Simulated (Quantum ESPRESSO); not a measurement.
CuPt under changes of volume

One of the cells (13.644 Å³/atom); the others are scaled copies at fixed shape and fractional positions:

```xyz
2
Lattice="1.3623 0.7865 4.2445 -1.3623 0.7865 4.2445 0.0000 -1.5730 4.2445" Properties=species:S:1:pos:R:3 pbc="T T T"
Pt    0.0000    0.0000    6.3667
Cu    0.0000    0.0000    0.0000
```

The cell comes from a database or a generator and needn't be the stable form of this composition.

| Property | Result |
| --- | --- |
| Program | Quantum ESPRESSO 7.5 |
| Functional | PBEsol |
| Potentials or basis | GBRV 1.5 PBEsol |
| Cutoff | 762 eV |
| Density cutoff | 6095 eV |
| k mesh | 11 × 11 × 11 |
| Occupations | fermi-dirac, width 0.05 eV |
| Spin | no spin polarisation |

```csv
volume (Å³/atom),energy over the lowest point (meV/atom),pressure (GPa)
12.825,19.38,10.9
13.098,5.10,5.2
13.371,0.00,0.1
13.644,?,?
13.916,13.08,-8.3
14.189,29.43,-11.7
14.462,51.31,-14.7
```

Task: What does the run at 13.644 Å³/atom give?

Result: Energy over the lowest point 2.98 meV/atom; pressure -4.4 GPa.

Worked out: A Birch-Murnaghan fit of order 3 (a polynomial in V^(-2/3)) to the other rows has its minimum at 13.40 Å³/atom with B0 = V·E''(V) = 230 GPa and B' = 5.3 at fixed shape and positions, which overstates the stiffness. It gives 3.00 meV/atom at 13.644 Å³/atom, against the run's 2.98, and -dE/dV = -3.9 GPa, against -4.4.

Energies are extrapolated to zero smearing.

Cost: 7 timed runs behind this (PBEsol single point; inputs of 2 atoms) needed 71 s to 1.9 min of wall time each (median 1.8 min), on 2 MPI ranks of Arm Neoverse V2. Launch command: `OMP_NUM_THREADS=1 mpirun -n 2 pw.x -nk 2 -in pw.in > pw.out`. The hosts were shared with other jobs.
